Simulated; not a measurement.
Molecular dynamics on a 1×1×1 supercell (4 atoms) of AgSbTe2 (R-3m), relaxed with r2SCAN. Forces come from PBE: Langevin thermostat and barostat (NPT), 1300 K, steps of 2 fs. Spin polarisation is off, nuclei are classical, and the run is far too short for thermal averages.

```yaml
crystal:
  lattice:
    - [2.1748759273, 1.2556652021, 6.9342536405]
    - [-2.1748759273, 1.2556652021, 6.9342536405]
    - [0.0, -2.5113304042, 6.9342536405]
  atoms:
    - { symbol: Ag, position: [0.5, 0.5, 0.5] }
    - { symbol: Sb, position: [0.0, 0.0, 0.0] }
    - { symbol: Te, position: [0.2463975011, 0.2463975011, 0.2463975011] }
    - { symbol: Te, position: [0.7536024989, 0.7536024989, 0.7536024989] }
kpoints:
  mp_grid: { grid: [4, 4, 4] }
hamiltonian:
  xc: pbe
scf:
  occupations: { method: fermi_dirac, width: 0.112 }
md:
  ensemble: npt_langevin
  temperature: 1300
  timestep: 2.0
  n_steps: 40
  initial_velocities: maxwell_boltzmann
  seed: 9183
```

Command: `dft run input.yaml --threads 4 --pin off --max-ram 3686MiB --backend cpu --events-out ev --progress --plain --runs-dir out`. It took 4 min on 4 threads of Arm Neoverse N1 (shared host), load about 0.9 per core; peak host memory 0.66 GiB.

Question: How do temperature and energy develop?

Answer: The temperature starts at 975 K, is lowest at step 31 (886 K, 62 fs) and ends at 1154 K. The first value is 3/4 of the setting, since velocities are drawn without the motion of the centre of mass and T is counted over all atoms.

| step | t (fs) | T (K) | free energy F from step 0 (meV/atom) | kinetic energy (meV/atom) | pressure (GPa) | volume (Å³/atom) | largest force (eV/Å) |
| --- | --- | --- | --- | --- | --- | --- | --- |
| 0 | 0 | 975 | 0.0 | 126.0 | 0.67 | 28.41 | 0.19 |
| 1 | 2 | 1038 | -0.1 | 134.1 | 0.69 | 28.40 | 0.20 |
| 2 | 4 | 1078 | 0.4 | 139.3 | 0.72 | 28.39 | 0.22 |
| 3 | 6 | 969 | 1.3 | 125.2 | 0.69 | 28.38 | 0.29 |
| 4 | 8 | 1165 | 2.6 | 150.5 | 0.84 | 28.36 | 0.37 |
| 5 | 10 | 1204 | 4.3 | 155.7 | 0.96 | 28.32 | 0.44 |
| 6 | 12 | 1302 | 6.4 | 168.3 | 1.14 | 28.27 | 0.52 |
| 7 | 14 | 1426 | 8.9 | 184.3 | 1.33 | 28.23 | 0.59 |
| 8 | 16 | 1627 | 12.1 | 210.3 | 1.55 | 28.19 | 0.68 |
| 9 | 18 | 1525 | 15.7 | 197.1 | 1.62 | 28.15 | 0.76 |
| 10 | 20 | 1672 | 19.6 | 216.1 | 1.80 | 28.12 | 0.84 |
| 11 | 22 | 1638 | 23.8 | 211.7 | 1.89 | 28.10 | 0.92 |
| 12 | 24 | 2328 | 28.9 | 301.0 | 2.36 | 28.08 | 1.00 |
| 13 | 26 | 2303 | 34.7 | 297.7 | 2.51 | 28.05 | 1.08 |
| 14 | 28 | 2389 | 40.8 | 308.8 | 2.71 | 28.03 | 1.15 |
| 15 | 30 | 2319 | 46.9 | 299.8 | 2.80 | 28.03 | 1.20 |
| 16 | 32 | 2352 | 52.9 | 304.0 | 2.92 | 28.04 | 1.26 |
| 17 | 34 | 2162 | 59.4 | 279.4 | 2.94 | 28.06 | 1.32 |
| 18 | 36 | 2256 | 65.6 | 291.6 | 3.06 | 28.09 | 1.38 |
| 19 | 38 | 2370 | 71.9 | 306.4 | 3.18 | 28.14 | 1.43 |
| 20 | 40 | 2291 | 78.1 | 296.1 | 3.18 | 28.20 | 1.47 |
| 21 | 42 | 2099 | 83.5 | 271.3 | 3.11 | 28.27 | 1.49 |
| 22 | 44 | 2006 | 88.7 | 259.3 | 3.08 | 28.33 | 1.52 |
| 23 | 46 | 1575 | 93.7 | 203.6 | 2.91 | 28.38 | 1.55 |
| 24 | 48 | 1230 | 98.1 | 159.0 | 2.77 | 28.43 | 1.58 |
| 25 | 50 | 1423 | 101.7 | 183.9 | 2.87 | 28.49 | 1.61 |
| 26 | 52 | 1716 | 105.0 | 221.8 | 3.02 | 28.54 | 1.63 |
| 27 | 54 | 1247 | 107.9 | 161.2 | 2.80 | 28.60 | 1.65 |
| 28 | 56 | 1188 | 109.6 | 153.6 | 2.76 | 28.66 | 1.66 |
| 29 | 58 | 1136 | 109.7 | 146.8 | 2.65 | 28.74 | 1.66 |
| 30 | 60 | 980 | 108.9 | 126.7 | 2.47 | 28.82 | 1.64 |
| 31 | 62 | 886 | 107.8 | 114.6 | 2.29 | 28.91 | 1.62 |
| 32 | 64 | 1084 | 106.4 | 140.1 | 2.23 | 29.01 | 1.59 |
| 33 | 66 | 1183 | 104.4 | 152.9 | 2.11 | 29.11 | 1.55 |
| 34 | 68 | 1065 | 102.1 | 137.6 | 1.90 | 29.20 | 1.50 |
| 35 | 70 | 1232 | 100.1 | 159.3 | 1.87 | 29.28 | 1.45 |
| 36 | 72 | 1207 | 97.6 | 156.0 | 1.71 | 29.36 | 1.39 |
| 37 | 74 | 1065 | 94.8 | 137.7 | 1.47 | 29.46 | 1.32 |
| 38 | 76 | 1028 | 92.5 | 132.9 | 1.30 | 29.55 | 1.25 |
| 39 | 78 | 1108 | 90.4 | 143.2 | 1.19 | 29.63 | 1.19 |
| 40 | 80 | 1154 | 88.3 | 149.2 | 1.09 | 29.71 | 1.12 |

Positions (Å) and forces (eV/Å) at step 40:
```
cell (Å): 2.208 1.275 7.039; -2.208 1.275 7.039; 0.000 -2.549 7.039
Ag  -0.121  -0.319  10.635    -0.259   0.370   0.179
Sb  -0.134   0.202   0.198     0.054  -0.225  -1.099
Te  -0.449  -0.104   5.058     0.095   0.094   0.524
Te  -0.238   0.196  15.864     0.110  -0.239   0.395
```
